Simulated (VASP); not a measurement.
# LaP under changes of volume

One of the cells (27.886 Å³/atom); the others are scaled copies at fixed shape and fractional positions:

```
La P
1.0
     0.00000    3.03245    3.03245
     3.03245    0.00000    3.03245
     3.03245    3.03245    0.00000
La P
1 1
Cartesian
  0.0000 0.0000 0.0000
  3.0325 3.0325 3.0325
```

```yaml
Program: VASP 6.6.1
Functional: PBE
Potentials_or_basis: VASP PAW PBE potentials, release 64 (La, P)
Cutoff: 520 eV
k_mesh: 8 × 8 × 8
Occupations: fermi-dirac, width 0.05 eV
Spin: no spin polarisation
```

| volume (Å³/atom) | energy over the lowest point (meV/atom) | pressure (GPa) |
| --- | --- | --- |
| 25.699 | 36.21 | 6.2 |
| 26.245 | 18.34 | 4.2 |
| 26.792 | ? | ? |
| 27.886 | 0.00 | -0.5 |
| 28.432 | 3.98 | -1.8 |
| 28.979 | 12.24 | -3.0 |

Task: What does the run at 26.792 Å³/atom give?

Result: Energy over the lowest point 6.69 meV/atom; pressure 2.5 GPa.

Worked out: A Birch-Murnaghan fit of order 3 (a polynomial in V^(-2/3)) to the other rows has its minimum at 27.69 Å³/atom with B0 = V·E''(V) = 72 GPa and B' = 3.7. It gives 6.70 meV/atom at 26.792 Å³/atom, against the run's 6.69, and -dE/dV = 2.5 GPa, against 2.5.

Energies are extrapolated to zero smearing.

Time and hardware: 6 timed runs behind this (PBE equation of state; inputs of 2 atoms) took 17 to 18 s of wall time each (median 17 s), on one MPI rank of Intel Xeon Platinum 8559C (Emerald Rapids). Launch command: `mpirun -np 1 vasp_std > vasp.out`. The hosts were shared with other jobs.
